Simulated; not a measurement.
Predict the output of the script below (the Python package of the program (0.2.0)).

Script `kznas.py`:
```python
"""Chain to YAML and back, for KZnAs."""

from pathlib import Path

import dft as az
from ase import Atoms

atoms = Atoms(
    ["K", "K", "Zn", "Zn", "As", "As"],
    scaled_positions=[
        [0.0, 0.0, 0.0],
        [0.0, 0.0, 0.5],
        [1 / 3, 2 / 3, 0.75],
        [2 / 3, 1 / 3, 0.25],
        [1 / 3, 2 / 3, 0.25],
        [2 / 3, 1 / 3, 0.75],
    ],
    cell=[
        [4.23, 0.0, 0.0],
        [-2.115, 3.66328746, 0.0],
        [0.0, 0.0, 10.234],
    ],
    pbc=True,
)
system = az.Crystal.from_ase(atoms)

model = (
    system.calculation()
    .scf(max_iterations=150)
    .kpoints(4, 4, 2, center="monkhorst-pack")
    .functional("r2scan")
    .occupations("Fixed")
    .basis(500)
    .density_of_states(projected=True, energy_step=0.02)
)
Path("written.yaml").write_text(model.to_yaml())
back = az.Calculation.from_yaml("written.yaml")
print(back.to_python())
print("same input:", back.to_yaml() == model.to_yaml())
```

```console
$ python kznas.py
(
    az.Lattice.of(((4.23, 0.0, 0.0), (-2.115, 3.66328746, 0.0), (0.0, 0.0, 10.234)))
    .atom("K", (0.0, 0.0, 0.0))
    .atom("K", (0.0, 0.0, 0.5))
    .atom("Zn", (0.33333333333333337, 0.6666666666666666, 0.75))
    .atom("Zn", (0.6666666666666666, 0.3333333333333333, 0.25))
    .atom("As", (0.33333333333333337, 0.6666666666666666, 0.25))
    .atom("As", (0.6666666666666666, 0.3333333333333333, 0.75))
    .calculation()
    .basis(cutoff=500.0)
    .kpoints(4, 4, 2, shift=(0.5, 0.5, 0.5))
    .functional("r2scan")
    .scf(max_iterations=150)
    .occupations(method="fixed")
    .density_of_states(energy_step=0.02, projected=True)
)

same input: True
```

File `written.yaml` afterwards:
```yaml
crystal:
  lattice:
    - [4.23, 0.0, 0.0]
    - [-2.115, 3.66328746, 0.0]
    - [0.0, 0.0, 10.234]
  atoms:
    - { symbol: K, position: [0.0, 0.0, 0.0] }
    - { symbol: K, position: [0.0, 0.0, 0.5] }
    - { symbol: Zn, position: [0.33333333333333337, 0.6666666666666666, 0.75] }
    - { symbol: Zn, position: [0.6666666666666666, 0.3333333333333333, 0.25] }
    - { symbol: As, position: [0.33333333333333337, 0.6666666666666666, 0.25] }
    - { symbol: As, position: [0.6666666666666666, 0.3333333333333333, 0.75] }
basis:
  ecutwfc: 500.0
kpoints:
  mp_grid:
    grid: [4, 4, 2]
    shift: [0.5, 0.5, 0.5]
hamiltonian:
  xc: r2scan
scf:
  max_iter: 150
  occupations:
    method: fixed
output:
  dos:
    de: 0.02
    projected: true
```

The input is only written out: it wasn't run, and its settings aren't tested. Fixed occupations are right only where the crystal has a gap.

Timing: the run behind this (6 atoms in its input) took 0.4 s of wall time on one thread of Arm Neoverse V2. The host was shared with other jobs. The program was a development build.
